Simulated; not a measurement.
**SCF questions for Fe2O3**

System: Fe2O3, the coordinates of a database entry, unrelaxed (space group R-3c); the cell holds 10 atoms. Forces or pressure are large there, so the entry is far from the computed equilibrium and may be faulty or of a sample under other conditions, or the chosen U doesn't suit it. Source: COD entry 1546383; the sample's temperature and pressure aren't taken into account, and it need not be the stable phase.

```
O Fe
1.0
     2.51500    1.45204    4.58333
    -2.51500    1.45204    4.58333
     0.00000   -2.90407    4.58333
O Fe
6 4
Direct
  0.75000 0.10600 0.39400
  0.39400 0.75000 0.10600
  0.10600 0.39400 0.75000
  0.25000 0.89400 0.60600
  0.60600 0.25000 0.89400
  0.89400 0.60600 0.25000
  0.85270 0.85270 0.85270
  0.64730 0.64730 0.64730
  0.14730 0.14730 0.14730
  0.35270 0.35270 0.35270
```

Numbers behind element symbols give the atom's place in this list.

Method: DFT, PBE+U, PAW, plane waves, scalar-relativistic (development build ahead of 0.2.0).

```
Hubbard term (Dudarev form) : U − J = 3.6 eV on Fe d, on Löwdin-orthonormalised all-electron atomic orbitals
Plane-wave cutoff           : 420 eV
k-point mesh                : 4×4×4 (Γ-centred)
Occupations                 : Fermi–Dirac smearing, 0.05 eV
Spin                        : collinear, starting moments Fe7 4.00, Fe8 4.00, Fe9 4.00, Fe10 4.00 μB
```

The total moment includes the space between the atomic spheres.

The starting density is a sum of atomic densities. β is the mixing step of the charge; the magnetisation has a step of its own, which the program sets unless it is named.

A static U favours moments and orbital order; the result depends on U and need not be the measured state. Only one magnetic start was run, with no search, so the state need not be the lowest.

Default run: converged in 12 iterations, ferromagnetic, site moments O1 0.42, O2 0.42, O3 0.42, O4 0.42, O5 0.42, O6 0.42, Fe7 3.75, Fe8 3.75, Fe9 3.75, Fe10 3.75 μB, total 19.99 μB per cell, a gap of 0.32 eV on the k-mesh. The search for lower states is off, and runs that name a mixer don't switch to direct minimisation.

Q: Change to Fermi–Dirac width 0.003 eV, no switch to direct minimisation (limit 60 iterations). Does it converge, and to what?

A: Converged in 12 iterations: free energy unchanged, zero-width estimate shifted by -0.1 meV/atom, forces change by up to 0.001 eV/Å.

Q: Outcome with linear mixing, β 0.9, no preconditioner (limit 60 iterations)?

A: Not converged after 60 iterations. The run falls into a cycle of 2 steps and the residual stays around 2e+04 eV: the energy estimate swings by 2200 eV, as each step overshoots and the next one undoes it.

Q: Change to cutoff 600 eV. Does it converge, and to what?

A: Converged in 12 iterations: free energy shifted by -5.6 meV/atom, forces change by up to 0.005 eV/Å.

Q: Outcome with Anderson, β 1.2, history 8 (limit 60 iterations)?

A: Input refused. invalid value for `scf.mixing.beta`: must be finite and in (0, 1]; got 1.2

Q: Rank these settings by the iterations they needed, fewest first.
A. Broyden, β 0.5, preconditioner Kerker scaled by the density of states
B. default SCF settings
C. linear mixing, β 0.2, no preconditioner

A: B (12), A (15), C (48).

Launched as:
```sh
dft run input.yaml --threads 2 --pin off --max-ram 5120MiB --backend cpu --events-out ev --progress --plain --runs-dir out
```

Machine: 2 threads of Intel(R) Xeon(R) Platinum 8375C CPU @ 2.90GHz (Ice Lake), with other jobs on the host.

Q: About how long does the default run take there, and how much memory does it need?

A: 8.1 s, 0.57 GiB (12 iterations, 13 k-points after symmetry).
